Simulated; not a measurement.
**Cu3SbS4: input and output**

Input file of the program:

```yaml
crystal:
  lattice:
    - [-2.67630725, 2.67630725, 5.3526145]
    - [2.67630725, -2.67630725, 5.3526145]
    - [2.67630725, 2.67630725, -5.3526145]
  atoms:
    - { symbol: Sb, position: [0.0, 0.0, 0.0] }
    - { symbol: S, position: [0.375, 0.375, 0.5] }
    - { symbol: S, position: [0.625, 0.125, 0.0] }
    - { symbol: S, position: [0.875, 0.875, 0.5] }
    - { symbol: S, position: [0.125, 0.625, 0.0] }
    - { symbol: Cu, position: [0.75, 0.25, 0.5] }
    - { symbol: Cu, position: [0.25, 0.75, 0.5] }
    - { symbol: Cu, position: [0.5, 0.5, 0.0] }
  symmetry: { detect: false, time_reversal: true }
kpoints:
  mp_grid: { grid: [5, 5, 5], shift: [0, 0, 0] }
  band_path:
    path:
      - [0.0, 0.0, 0.0]
      - [0.0, 0.0, 0.5]
      - [0.25, 0.25, 0.25]
      - [0.0, 0.5, 0.0]
      - [0.0, 0.0, 0.0]
      - [0.5, 0.5, -0.5]
      - [0.3125, 0.6875, -0.3125]
      - [-0.3125, 0.3125, 0.3125]
      - [0.0, 0.0, 0.0]
      - [0.0, 0.0, 0.5]
      - [-0.125, 0.125, 0.5]
    npoints: 6
magnetization:
  spin_polarized: true
scf:
  occupations: { method: fermi_dirac }
  lower_state_search: "off"
  max_iter: 200
hamiltonian:
  pseudopotentials: { kind: paw }
  xc: r2scan
  hubbard: { projectors: atomic, sites: [{ species: Cu, l: d, u_eff: 3.0 }] }
basis:
  ecutwfc: 500
  fft_grid_basis: typed
output:
  forces: true
  stress: true
  eigenvalues: true
  bader: true
  populations: true
  elf: true
  write_potential: true
  volumetric_format: npy
  dos:
    e_range: [-12, 8]
    de: 0.05
    projected: { site_lists: { Cu: [Cu], S: [S], Sb: [Sb] } }
checkpoint:
  read: saved_state
```

The run starts from an earlier solution of this cell. The state carries no moments; the state need not be the lowest.

Excerpt of what it printed:

```
Magnetization: 0.0000 μB (48.0000 up, 48.0000 down)
Absolute magnetization: 0.0000 μB (∫|ρ↑−ρ↓|)
Spin contamination: 0.0000 ħ² per cell (⟨S²⟩ above its minimum at these occupations)
Per-site moments (μB) at R_I (Å): [(0.0, 0.9561), (0.0, 0.9561), (0.0, 0.9561), (0.0, 0.9561), (0.0, 0.9561), (0.0, 0.9561), (0.0, 0.9561), (0.0, 0.9561)]
Free energy (F): -30017.7082 eV
Harris-Foulkes:  -30017.7082 eV  (|F-HF|=1.31e-7)
Internal energy: -30017.7065 eV  (E = F + TS)
E sigma→0 (E₀):  -30017.7073 eV
Entropy (-TS):   -0.0018 eV (-0.220 meV/atom)
Fermi energy:    8.9667 eV
--- Per-component energies (eV) ---
  E_band       = -1766.4805
  E_kinetic    = 1538.0598
  E_local      = -19013.0061  (includes V_loc(G=0)·N_el)
  E_nonlocal   = 1702.4617
  E_hartree    = 8455.6498
  E_xc         = -741.8317
  E_vxc        = -848.3574  (∫ρ·V_xc dr)
  E_hubbard    = 0.5187  (on-site DFT+U / exact-exchange correction)
  E_vhub       = -43.4373  (the Hubbard potential's part of the band-sum identity)
  E_paw        = -12109.0518  (= ΣΔE_a)
  E_vpaw       = -2063.8709  (= ΣTr[D̂ρ^β])
  E_aug_tail   = 0.0004  (compensation charges beyond the density's cutoff)
  E_vtau       = 50.3881  (kinetic-family band-sum trace: ∫τ·v_τ [+ j·A + Jᵃ·Aᵃ] dr)
  E_ewald      = -9849.6709
  E_core_change = -0.8364  (= ΣΔE_core)
  E_smearing   = -0.0018  (= −TS)
--- Forces (eV/Å), atoms counted from 1 ---
  atom   1  Sb     0.0000     0.0000     0.0000
  atom   2  S      0.6142     0.6142     0.8110
  atom   3  S      0.6142    -0.6142    -0.8110
  atom   4  S     -0.6142    -0.6142     0.8110
  atom   5  S     -0.6142     0.6142    -0.8110
  atom   6  Cu     0.0000     0.0000     0.0000
  atom   7  Cu     0.0000     0.0000     0.0000
  atom   8  Cu     0.0000     0.0000     0.0000
--- Stress (GPa, compression-positive) ---
        2.8898       0.0000       0.0000
        0.0000       2.8898       0.0000
        0.0000       0.0000       2.9726
  P = ⅓ Tr σ = 2.9174 GPa (29.174 kbar)
--- Löwdin populations: 8 sites ---
  site symbol       q [e]    m [muB]
     0     Sb     13.7767     0.0000
     1      S      6.5710     0.0000
     2      S      6.5710     0.0000
     3      S      6.5710     0.0000
     4      S      6.5710     0.0000
     5     Cu     18.4174     0.0000
     6     Cu     18.4174     0.0000
     7     Cu     18.4152     0.0000
  spilling = 0.0072 (of n_electrons = 96.0000)
--- Bader charges: 8 sites ---
  site symbol  charge [e]  shift [e]    m [muB]
     0     Sb      1.6775     0.0004     0.0000
     1      S     -0.8063     0.0005     0.0000
     2      S     -0.8063     0.0005     0.0000
     3      S     -0.8063     0.0005     0.0000
     4      S     -0.8063     0.0005     0.0000
     5     Cu      0.5129     0.0005     0.0000
     6     Cu      0.5129     0.0005     0.0000
     7     Cu      0.5219     0.0005     0.0000
```

Origin: a database entry at a rescaled volume. Caveats: the input typed no starting moments.

Run time: the run behind this (8 atoms in its input) took 5.5 min of wall time on one thread (processor not recorded). The program was a development build.
